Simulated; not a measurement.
# FeO (I4/mmm): equation of state

Aim: energy against volume of FeO in PBEsol, for its equilibrium volume and stiffness.

Everything below comes from runs of the program. Logs are shortened: lines on timing, memory, paths and dates and some standing lists are left out, and cuts for length are marked.

**1. The crystal as given**

It takes space group I4/mmm (No. 139, tetragonal). The conventional cell has a = 3.204 Å, b = 3.204 Å, c = 4.167 Å, α = 90.00°, β = 90.00°, γ = 90.00°. Fe (site symmetry 4/mmm) has 6 O at 2.08 to 2.27 Å as nearest neighbours. O (site symmetry 4/mmm) has 6 Fe at 2.08 to 2.27 Å as nearest neighbours.

The cell comes from a database or a generator and needn't be the stable form of this composition.

**2. Single point, PBEsol, collinear spin, ferromagnetic start, 10.05 Å³/atom (volume scaled by 0.94)**

input.yaml reads:

```yaml
crystal:
  lattice:
    - [-1.5693982481, 1.5693982481, 2.0408621071]
    - [1.5693982481, -1.5693982481, 2.0408621071]
    - [1.5693982481, 1.5693982481, -2.0408621071]
  atoms:
    - { symbol: Fe, position: [0.0, 0.0, 0.0], spin: 3.0 }
    - { symbol: O, position: [0.5, 0.5, 0.0] }
hamiltonian:
  xc: pbesol
  pseudopotentials: { kind: paw }
magnetization:
  spin_polarized: true
kpoints:
  mp_grid: { grid: [12, 12, 12] }
scf:
  occupations: { method: fermi_dirac, width: 0.05 }
output:
  forces: true
  stress: true
  eigenvalues: true
  write_density: true
  write_potential: true
  elf: true
  volumetric_format: npy
```

Potentials or basis: built-in PAW.

Run with:

```bash
> dft run input.yaml --threads 2 --pin off --max-ram 5632MiB --backend cpu --events-out ev --progress --plain --runs-dir out
```

Output:

```text
Warning: RAYON_NUM_THREADS=2 ignored (pool sized by the plan → 2); use --threads N
Engine: dft, aarch64-unknown-linux-gnu
Pseudopotentials: kind: paw
Pseudopotential: Fe, paw, valence charge 16, recommended cutoff 420 eV (normal), Fe.paw
Pseudopotential: O, paw, valence charge 6, recommended cutoff 420 eV (normal), O.paw
Functional definition: PBEsol
  exchange = pbesol_x
  correlation = pbesol_c
Crystal: 2 atoms, lattice volume = 20.107 Å³
Basis set: ecut = 420 eV, 379 PW (Γ), exchange–correlation on 48×48×48 points (8 copies of the dense FFT grid, shifted against one another)
Bands: 17, of which v1, the nominal top of the filled ones, is band 11 counted from 1 (10 counted from 0)
Symmetry: 16 space group operations
Space group: I4/mmm (ITA 139), of the structure as read, at distance tolerance 2.7e-5 Å
Magnetic group: BNS 139.531 (UNI 1191), of the structure as read, at distance tolerance 2.7e-5 Å
k-points: 163 of 1728
Non-local potential: Fe, projectors of the file, l = 0: 3, l = 1: 2, l = 2: 3, l = 3: 1
Non-local potential: O, projectors of the file, l = 0: 2, l = 1: 2, l = 2: 1
PAW form: soft (Blöchl's): semilocal exchange-correlation on the pseudo side does not see the compensation charge
PAW frozen core: Fe, regenerated for the run's functional, and the local potential with it (the file was generated under x = pbe(κ = 0.804, μ = 0.2195149727645171), c = pbe(β = 0.06672455060314922))
PAW frozen core: O, regenerated for the run's functional, and the local potential with it (the file was generated under x = pbe(κ = 0.804, μ = 0.2195149727645171), c = pbe(β = 0.06672455060314922))
PAW one-centre angular grid: Fe, 590 points (default); XC on 64 Gauss nodes
PAW one-centre angular grid: O, 110 points (default); XC on 64 Gauss nodes
Initial density: superposition of atomic densities (chi_scale 0.1, normalization cell, long waves kept (reshape's long-wave potential 0.00 eV rms))
Starting moments: Σ|m| = 3 μB on 1 of 2 sites
Initial wavefunctions: pseudopotential atomic-orbital guess
Functional: x = pbesol(κ = 0.804, μ = 0.12345679012345678), c = pbesol(β = 0.046)
SCF iter   1: F=—  HF=-5008.485197 eV  |F-HF|=—  |Δ(HF+E_count)|=         —  Δρ=1.32e-1 (↑1.32e-1 ↓6.76e-2)  dr2=3.59e0  dr2_m=1.00e0  M=3.650 μB ∫|m|=3.650 μB  β_m=0.30  ethr=3.10e-3  ⟨swp⟩=4.3  Hψ=23050  notcnv=0
Mixer restart at iter 1: flushing history
preconditioner: auto → none  [metal: Δε(μ)=0.015 eV  Ē_g=12.999 eV  σ=0.050 eV  W_gap=0.08  n_scr=8 (ndim 8)  ℏωp=31.0 eV  f_vac=0.000  D(μ)=2.58/eV (n_scr^D=42)  sad-step TF]
SCF iter   2: F=—  HF=-5008.650317 eV  |F-HF|=—  |Δ(HF+E_count)|=   1.65e-1  Δρ=8.78e-2 (↑8.78e-2 ↓5.99e-2)  dr2=4.83e-1  dr2_m=9.08e-1  M=3.919 μB ∫|m|=3.920 μB  β_m=0.49  ethr=3.10e-3  ⟨swp⟩=2.8  Hψ=12710  notcnv=0  defer=116
SCF iter   3: F=—  HF=-5008.786427 eV  |F-HF|=—  |Δ(HF+E_count)|=   1.36e-1  Δρ=3.14e-2 (↑3.14e-2 ↓2.83e-2)  dr2=3.75e-1  dr2_m=7.48e-2  M=3.909 μB ∫|m|=3.912 μB  β_m=0.52  ethr=2.20e-3  ⟨swp⟩=1.7  Hψ=9103  notcnv=0  defer=128
SCF iter   4: F=—  HF=-5008.783747 eV  |F-HF|=—  |Δ(HF+E_count)|=   2.68e-3  Δρ=7.79e-3 (↑7.79e-3 ↓3.63e-3)  dr2=1.33e-2  dr2_m=1.43e-3  M=3.996 μB ∫|m|=4.003 μB  β_m=0.51  ethr=1.70e-3  ⟨swp⟩=2.3  Hψ=8986  notcnv=0  defer=128
SCF iter   5: F=—  HF=-5008.785724 eV  |F-HF|=—  |Δ(HF+E_count)|=         —  Δρ=3.53e-3 (↑3.53e-3 ↓2.79e-3)  dr2=2.06e-3  dr2_m=5.97e-4  M=3.994 μB ∫|m|=4.002 μB  β_m=0.51  ethr=6.05e-5  ⟨swp⟩=2.7  Hψ=11708  notcnv=0  defer=143
Mixer restart at iter 5: flushing history
SCF iter   6: F=—  HF=-5008.787249 eV  |F-HF|=—  |Δ(HF+E_count)|=   1.52e-3  Δρ=1.25e-3 (↑1.25e-3 ↓1.16e-3)  dr2=7.96e-5  dr2_m=2.39e-4  M=3.994 μB ∫|m|=4.003 μB  β_m=0.61  ethr=9.38e-6  ⟨swp⟩=2.4  Hψ=10583  notcnv=0  defer=147
SCF iter   7: F=—  HF=-5008.787934 eV  |F-HF|=—  |Δ(HF+E_count)|=   6.85e-4  Δρ=1.44e-3 (↑1.31e-3 ↓1.44e-3)  dr2=8.81e-4  dr2_m=3.24e-5  M=3.995 μB ∫|m|=4.004 μB  β_m=0.65  ethr=3.62e-7  ⟨swp⟩=2.0  Hψ=9811  notcnv=0  defer=147
SCF iter   8: F=—  HF=-5008.788028 eV  |F-HF|=—  |Δ(HF+E_count)|=   9.49e-5  Δρ=4.12e-4 (↑4.12e-4 ↓2.85e-4)  dr2=4.40e-5  dr2_m=3.92e-6  M=3.995 μB ∫|m|=4.004 μB  β_m=0.63  ethr=3.62e-7  ⟨swp⟩=2.0  Hψ=10315  notcnv=0  defer=147
SCF iter   9: F=—  HF=-5008.788018 eV  |F-HF|=—  |Δ(HF+E_count)|=   1.00e-5  Δρ=1.53e-4 (↑1.53e-4 ↓4.82e-5)  dr2=2.47e-6  dr2_m=1.26e-6  M=3.995 μB ∫|m|=4.005 μB  β_m=0.63  ethr=2.00e-7  ⟨swp⟩=2.0  Hψ=7662  notcnv=0  defer=147
SCF iter  10: F=—  HF=-5008.788018 eV  |F-HF|=—  |Δ(HF+E_count)|=   8.61e-7  Δρ=3.36e-5 (↑3.36e-5 ↓1.84e-5)  dr2=6.30e-8  dr2_m=1.15e-7  M=3.995 μB ∫|m|=4.004 μB  β_m=0.82  ethr=1.12e-8  ⟨swp⟩=2.5  Hψ=8745  notcnv=0  defer=147
SCF iter  11: F=-5008.788018 eV  HF=-5008.788018 eV  |F-HF|=3.21e-10  |Δ(HF+E_count)|=   1.06e-8  Δρ=2.34e-6 (↑2.34e-6 ↓2.28e-6)  dr2=1.01e-9  dr2_m=4.75e-10  M=3.995 μB ∫|m|=4.005 μB  ethr=2.86e-10  ⟨swp⟩=6.5  Hψ=30407  notcnv=0
SCF 1 converged in 11 iterations: F = -5008.788018 eV  dr2 = 1.01e-9
SCF converged after 11 iterations
Magnetization: 3.9950 μB (12.9975 up, 9.0025 down)
Absolute magnetization: 4.0045 μB (∫|ρ↑−ρ↓|, with the PAW one-centre terms)
Spin contamination: 0.0120 ħ² per cell (⟨S²⟩ above its minimum at these occupations)
Per-site moments (μB) at R_I (Å): [(3.3562009350943014, 0.8418556191787501), (0.32397624443162776, 0.8418556191787501)]
Free energy (F): -5008.788018 eV
Harris-Foulkes:  -5008.788018 eV  (|F-HF|=3.21e-10)
Internal energy: -5008.776056 eV  (E = F + TS)
E sigma→0 (E₀):  -5008.782037 eV
Entropy (-TS):   -0.011962 eV (-5.981 meV/atom)
Fermi energy:    14.407824 eV
--- Per-component energies (eV) ---
  E_band       = -270.234346
  E_kinetic    = 514.587714
  E_local      = -2610.848036  (includes V_loc(G=0)·N_el)
  E_nonlocal   = 280.557601
  E_hartree    = 1062.338568
  E_xc         = -186.005000
  E_vxc        = -239.715143  (∫ρ·V_xc dr)
  E_paw        = -1491.952289  (= ΣΔE_a)
  E_vpaw       = -339.495440  (= ΣTr[D̂ρ^β])
  E_aug_tail   = 0.003407  (compensation charges beyond the density's cutoff)
  E_ewald      = -2577.672509
  E_core_change = 0.214490  (= ΣΔE_core)
  E_smearing   = -0.011962  (= −TS)
  E_closure    = 0.000000  (closes the sum)
  Σ components = -5008.788018   (vs F -5008.788018, Δ=0.00e0)
--- Forces (eV/Å), atoms counted from 1 ---
  atom   1  Fe    -0.00000000     0.00000000     0.00000000
  atom   2  O     -0.00000000     0.00000000     0.00000000
  max |Σ_I F_I| component: 3.55e-30 eV/Å
--- Stress (GPa, compression-positive) ---
       -9.751869       0.000000       0.000000
        0.000000      -9.751869       0.000000
        0.000000      -0.000000      -1.479311
  P = ⅓ Tr σ = -6.9943 GPa (-69.943 kbar)
--- Band table (eV; the first three rows and the last of 326) ---
  k-point 0 ↑: bands = ["-75.1729", "-41.3430", "-41.3317", "-41.3317", "-6.3865", "10.3091", "10.4335", "10.4335", "10.5286", "10.5286", "10.6287", "10.7730", "10.7753", "14.4401", "29.4659", "31.2131", "31.2131"]
  k-point 1 ↑: bands = ["-75.1724", "-41.3445", "-41.3350", "-41.3325", "-6.3036", "9.2282", "9.9041", "10.1849", "10.3750", "10.7374", "10.8665", "11.1376", "11.6593", "15.0063", "28.4432", "30.3937", "30.8702"]
  k-point 2 ↑: bands = ["-75.1712", "-41.3487", "-41.3439", "-41.3347", "-6.0808", "7.9925", "9.5398", "9.8441", "10.2173", "10.8089", "11.2938", "11.5165", "12.1270", "16.4047", "27.2527", "28.2478", "29.2990"]
  k-point 162 ↓: bands = ["-71.0690", "-37.3748", "-37.3748", "-37.3554", "-4.5098", "7.5713", "9.7000", "9.7000", "12.1980", "15.1622", "15.2033", "15.2033", "15.6285", "20.9208", "24.1143", "25.5448", "29.2311"]
```

rho_z.tsv:

```text
# z_ang	rho[e/angstrom^3]	rho_spin[e/angstrom^3]
# format = dft-planar-average/11
# lattice	-1.569398248	1.569398248	2.040862107
# lattice	1.569398248	-1.569398248	2.040862107
# lattice	1.569398248	1.569398248	-2.040862107
# sites	2
# site	26	0.000000000	0.000000000	0.000000000
# site	8	0.000000000	0.000000000	2.040862107
0.000000	2.834264e0	5.767959e-1
0.125631	2.712398e0	5.437470e-1
0.251263	2.380943e0	4.588371e-1
0.376894	1.925979e0	3.535006e-1
0.502525	1.447891e0	2.551998e-1
0.628157	1.025610e0	1.764599e-1
[... 16 lines left out ...]
2.763889	2.380943e0	4.588371e-1
2.889520	2.712398e0	5.437470e-1
```

v_z.tsv:

```text
# z_ang	v_es[eV]	v_tot_up[eV]	v_tot_dn[eV]
# format = dft-planar-average/11
# xc	pbesol
# density_cutoff_ev	1680
# datasets	Fe=:simpson_from_first_knot:soft:shift=-844433	O=:simpson_from_first_knot:soft:shift=-234619
# lattice	-1.569398248	1.569398248	2.040862107
# lattice	1.569398248	-1.569398248	2.040862107
# lattice	1.569398248	1.569398248	-2.040862107
# sites	2
# site	26	0.000000000	0.000000000	0.000000000
# site	8	0.000000000	0.000000000	2.040862107
0.000000	-4.244650e0	-2.022262e1	-1.936253e1
0.125631	-3.864081e0	-1.973334e1	-1.889518e1
0.251263	-2.754552e0	-1.829107e1	-1.747980e1
0.376894	-1.015358e0	-1.601426e1	-1.521866e1
0.502525	1.207928e0	-1.309698e1	-1.234086e1
0.628157	3.789486e0	-9.688154e0	-8.964728e0
[... 16 lines left out ...]
2.763889	-2.754552e0	-1.829107e1	-1.747980e1
2.889520	-3.864081e0	-1.973334e1	-1.889518e1
```

It took 6.2 s on 2 threads of Arm Neoverse V1, shared host; peak memory 0.38 GiB.

Results:

```
Free energy            : -5008.7880 eV
Pressure               : -7.0 GPa
Band gap on the k mesh : none (metal or under the smearing width)
Net moment             : 4.00 μB per cell
Absolute moment        : 4.00 μB per cell
Site moments           : Fe +3.36; O +0.32 μB
```

Caveat: the pressure holds a Pulay correction of +0.7 GPa for the finite cutoff; a cell with one magnetic atom can't hold antiferromagnetic order, which such compounds often take; semilocal functionals often make such compounds metallic where correlation or magnetic order opens a gap, which also shifts bond lengths; the PAW data sets come from PBE, with cores solved anew for the run's functional, which leaves a small shift of forces and pressure.

**3. Single point, PBEsol, collinear spin, ferromagnetic start, 10.27 Å³/atom (volume scaled by 0.96)**

input.yaml, as its differences from that of step 2:

```diff
@@ -2,5 +2,5 @@
   lattice:
-    - [-1.5693982481, 1.5693982481, 2.0408621071]
-    - [1.5693982481, -1.5693982481, 2.0408621071]
-    - [1.5693982481, 1.5693982481, -2.0408621071]
+    - [-1.5804507126, 1.5804507126, 2.055234849]
+    - [1.5804507126, -1.5804507126, 2.055234849]
+    - [1.5804507126, 1.5804507126, -2.055234849]
   atoms:
```

Potentials or basis: built-in PAW.

Run with:

```bash
> dft run input.yaml --threads 2 --pin off --max-ram 5632MiB --backend cpu --events-out ev --progress --plain --runs-dir out
```

Wall time 6.3 s (2 threads of Arm Neoverse V1, shared host); peak memory 0.39 GiB.

Results (log left out):

```yaml
Free_energy: -5008.7647 eV
Pressure: -10.4 GPa
Band_gap_on_the_k_mesh: none (metal or under the smearing width)
Net_moment: 4.00 μB per cell
Absolute_moment: 4.01 μB per cell
Site_moments: Fe +3.37; O +0.32 μB
```

Caveat: the pressure holds a Pulay correction of +0.7 GPa for the finite cutoff; a cell with one magnetic atom can't hold antiferromagnetic order, which such compounds often take; semilocal functionals often make such compounds metallic where correlation or magnetic order opens a gap, which also shifts bond lengths; the PAW data sets come from PBE, with cores solved anew for the run's functional, which leaves a small shift of forces and pressure.

**4. Single point, PBEsol, collinear spin, ferromagnetic start, 10.48 Å³/atom (volume scaled by 0.98)**

input.yaml, as its differences from that of step 3:

```diff
@@ -2,5 +2,5 @@
   lattice:
-    - [-1.5804507126, 1.5804507126, 2.055234849]
-    - [1.5804507126, -1.5804507126, 2.055234849]
-    - [1.5804507126, 1.5804507126, -2.055234849]
+    - [-1.5913507171, 1.5913507171, 2.0694093304]
+    - [1.5913507171, -1.5913507171, 2.0694093304]
+    - [1.5913507171, 1.5913507171, -2.0694093304]
   atoms:
```

Run with:

```bash
> dft run input.yaml --threads 2 --pin off --max-ram 5632MiB --backend cpu --events-out ev --progress --plain --runs-dir out
```

Run time: 7 s. Hardware: 2 threads of Arm Neoverse V1, shared host; peak memory 0.39 GiB.

It converged, with:

```
Free energy            : -5008.7328 eV
Pressure               : -13.4 GPa
Band gap on the k mesh : none (metal or under the smearing width)
Net moment             : 4.00 μB per cell
Absolute moment        : 4.01 μB per cell
Site moments           : Fe +3.38; O +0.32 μB
```

Caveat: the pressure holds a Pulay correction of +0.7 GPa for the finite cutoff; a cell with one magnetic atom can't hold antiferromagnetic order, which such compounds often take; semilocal functionals often make such compounds metallic where correlation or magnetic order opens a gap, which also shifts bond lengths; the PAW data sets come from PBE, with cores solved anew for the run's functional, which leaves a small shift of forces and pressure.

**5. Single point, PBEsol, collinear spin, ferromagnetic start, 10.70 Å³/atom**

input.yaml, as its differences from that of step 4:

```diff
@@ -2,5 +2,5 @@
   lattice:
-    - [-1.5913507171, 1.5913507171, 2.0694093304]
-    - [1.5913507171, -1.5913507171, 2.0694093304]
-    - [1.5913507171, 1.5913507171, -2.0694093304]
+    - [-1.602103413, 1.602103413, 2.08339225]
+    - [1.602103413, -1.602103413, 2.08339225]
+    - [1.602103413, 1.602103413, -2.08339225]
   atoms:
```

Run with:

```bash
> dft run input.yaml --threads 2 --pin off --max-ram 5632MiB --backend cpu --events-out ev --progress --plain --runs-dir out
```

It took 7 s on 2 threads of Arm Neoverse V1, shared host; peak memory 0.39 GiB.

It converged, with:

- Free energy: -5008.6933 eV
- Pressure: -16.1 GPa
- Band gap on the k mesh: none (metal or under the smearing width)
- Net moment: 4.00 μB per cell
- Absolute moment: 4.01 μB per cell
- Site moments: Fe +3.39; O +0.31 μB

Caveat: the pressure holds a Pulay correction of +0.7 GPa for the finite cutoff; a cell with one magnetic atom can't hold antiferromagnetic order, which such compounds often take; semilocal functionals often make such compounds metallic where correlation or magnetic order opens a gap, which also shifts bond lengths; the PAW data sets come from PBE, with cores solved anew for the run's functional, which leaves a small shift of forces and pressure.

**6. Single point, PBEsol, collinear spin, ferromagnetic start, 10.91 Å³/atom (volume scaled by 1.02)**

input.yaml, as its differences from that of step 5:

```diff
@@ -2,5 +2,5 @@
   lattice:
-    - [-1.602103413, 1.602103413, 2.08339225]
-    - [1.602103413, -1.602103413, 2.08339225]
-    - [1.602103413, 1.602103413, -2.08339225]
+    - [-1.6127136786, 1.6127136786, 2.0971899518]
+    - [1.6127136786, -1.6127136786, 2.0971899518]
+    - [1.6127136786, 1.6127136786, -2.0971899518]
   atoms:
```

Potentials or basis: built-in PAW.

Run with:

```bash
> dft run input.yaml --threads 2 --pin off --max-ram 5632MiB --backend cpu --events-out ev --progress --plain --runs-dir out
```

It took 7.4 s on 2 threads of Arm Neoverse V1, shared host; peak memory 0.39 GiB.

It converged, with:

* Free energy: -5008.6469 eV
* Pressure: -18.5 GPa
* Band gap on the k mesh: none (metal or under the smearing width)
* Net moment: 4.00 μB per cell
* Absolute moment: 4.01 μB per cell
* Site moments: Fe +3.40; O +0.31 μB

Caveat: the pressure holds a Pulay correction of +0.7 GPa for the finite cutoff; a cell with one magnetic atom can't hold antiferromagnetic order, which such compounds often take; semilocal functionals often make such compounds metallic where correlation or magnetic order opens a gap, which also shifts bond lengths; the PAW data sets come from PBE, with cores solved anew for the run's functional, which leaves a small shift of forces and pressure.

**7. Single point, PBEsol, collinear spin, ferromagnetic start, 11.12 Å³/atom (volume scaled by 1.04)**

input.yaml, as its differences from that of step 6:

```diff
@@ -2,5 +2,5 @@
   lattice:
-    - [-1.6127136786, 1.6127136786, 2.0971899518]
-    - [1.6127136786, -1.6127136786, 2.0971899518]
-    - [1.6127136786, 1.6127136786, -2.0971899518]
+    - [-1.6231861388, 1.6231861388, 2.1108084499]
+    - [1.6231861388, -1.6231861388, 2.1108084499]
+    - [1.6231861388, 1.6231861388, -2.1108084499]
   atoms:
```

Run with:

```bash
> dft run input.yaml --threads 2 --pin off --max-ram 5632MiB --backend cpu --events-out ev --progress --plain --runs-dir out
```

Wall time 7.4 s (2 threads of Arm Neoverse V1, shared host); peak memory 0.39 GiB.

It converged, with:

| Quantity | Value |
| --- | --- |
| Free energy | -5008.5946 eV |
| Pressure | -20.6 GPa |
| Band gap on the k mesh | none (metal or under the smearing width) |
| Net moment | 4.01 μB per cell |
| Absolute moment | 4.02 μB per cell |
| Site moments | Fe +3.41; O +0.31 μB |

Caveat: the pressure holds a Pulay correction of +0.6 GPa for the finite cutoff; a cell with one magnetic atom can't hold antiferromagnetic order, which such compounds often take; semilocal functionals often make such compounds metallic where correlation or magnetic order opens a gap, which also shifts bond lengths; the PAW data sets come from PBE, with cores solved anew for the run's functional, which leaves a small shift of forces and pressure.

**8. Single point, PBEsol, collinear spin, ferromagnetic start, 11.34 Å³/atom (volume scaled by 1.06)**

input.yaml reads:

```yaml
crystal:
  lattice:
    - [-1.6335251827, 1.6335251827, 2.1242534522]
    - [1.6335251827, -1.6335251827, 2.1242534522]
    - [1.6335251827, 1.6335251827, -2.1242534522]
  atoms:
    - { symbol: Fe, position: [0.0, 0.0, 0.0], spin: 3.0 }
    - { symbol: O, position: [0.5, 0.5, 0.0] }
hamiltonian:
  xc: pbesol
  pseudopotentials: { kind: paw }
magnetization:
  spin_polarized: true
kpoints:
  mp_grid: { grid: [12, 12, 12] }
scf:
  occupations: { method: fermi_dirac, width: 0.05 }
output:
  forces: true
  stress: true
  eigenvalues: true
```

Run with:

```bash
> dft run input.yaml --threads 2 --pin off --max-ram 5632MiB --backend cpu --events-out ev --progress --plain --runs-dir out
```

It took 5.8 s on 2 threads of Arm Neoverse V1, shared host; peak memory 0.39 GiB.

It converged, with:

```yaml
Free_energy: -5008.5371 eV
Pressure: -22.4 GPa
Band_gap_on_the_k_mesh: none (metal or under the smearing width)
Net_moment: 4.01 μB per cell
Absolute_moment: 4.02 μB per cell
Site_moments: Fe +3.42; O +0.30 μB
```

Caveat: the pressure holds a Pulay correction of +0.6 GPa for the finite cutoff; a cell with one magnetic atom can't hold antiferromagnetic order, which such compounds often take; semilocal functionals often make such compounds metallic where correlation or magnetic order opens a gap, which also shifts bond lengths; the PAW data sets come from PBE, with cores solved anew for the run's functional, which leaves a small shift of forces and pressure.

**9. Equation of state, PBEsol, collinear spin, ferromagnetic start**

Potentials or basis: built-in PAW.

No new run: the results of the series are fitted here.

Results:

* Equilibrium volume: 9.69 Å³/atom (rough: see the caveat)
* Bulk modulus at fixed shape and positions: 206 GPa (rough)

Energy against volume, from the lowest point:
```
volume (Å³/atom)  energy (meV/atom)
          10.053               0.00
          10.267              11.64
          10.481              27.59
          10.695              47.38
          10.909              70.56
          11.123              96.71
          11.337             125.46
```

Caveat: the minimum lies near or beyond the end of the volumes run; the cell was scaled at fixed shape and fractional positions, which overstates the stiffness of a crystal with free parameters, most of all of layers and chains.
